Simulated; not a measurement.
Runs of the program on AlPt3. It takes space group Pm-3m (No. 221, cubic). Conventional cell: a = 3.890 Å, b = 3.890 Å, c = 3.890 Å, α = 90.00°, β = 90.00°, γ = 90.00°. Around Pt (site symmetry 4/mmm) lie 8 Pt at 2.75 Å and 4 Al at 2.75 Å. Around Al (site symmetry m-3m) lie 12 Pt at 2.75 Å. The cell comes from a database or a generator and needn't be the stable form of this composition.

```csv
task,level,points for each segment of the path,gap on the mesh (eV),pressure (GPa)
band structure,HSE06,4,none,-1.8
single point,B3LYP,-,none,9.6
single point,PBE0,-,none,-1.6
single point,PBEsol0,-,none,(a)
band structure,HSE03,4,none,(b)
```

Alike in all rows: potentials or basis built-in PAW; no spin polarisation; cell as given; k mesh 4 × 4 × 4; cutoff (eV) 420; smearing fermi-dirac 0.05 eV; the mesh is coarse, so values aren't converged.

Task: Fill in the values left out.

Result: (a) -7.3; (b) -1.2.

Caveats: all runs use coarse meshes; the PAW data sets come from PBE, with cores solved anew for the run's functional, which leaves a small shift of forces and pressure; the thresholds are loose for stress; spin-orbit coupling is left out, which moves the levels of the heavy elements (some runs).

A k mesh can miss the band edges, and the runs leave out spin-orbit coupling on Pt.

A gap of «none» marks a metal or a gap under the smearing width.

Wall time of the runs with 4 atoms in the input: PBE0 single point, 16 s; B3LYP single point, 22 s; PBEsol0 single point, 27 s; HSE06 band structure, 34 s; HSE03 band structure, 52 s. They ran on one NVIDIA H100 GPU, with 2 threads of AMD EPYC 7R13 (Zen 3). Each time covers all that its run computed. The hosts were shared with other jobs. The program was a development build.
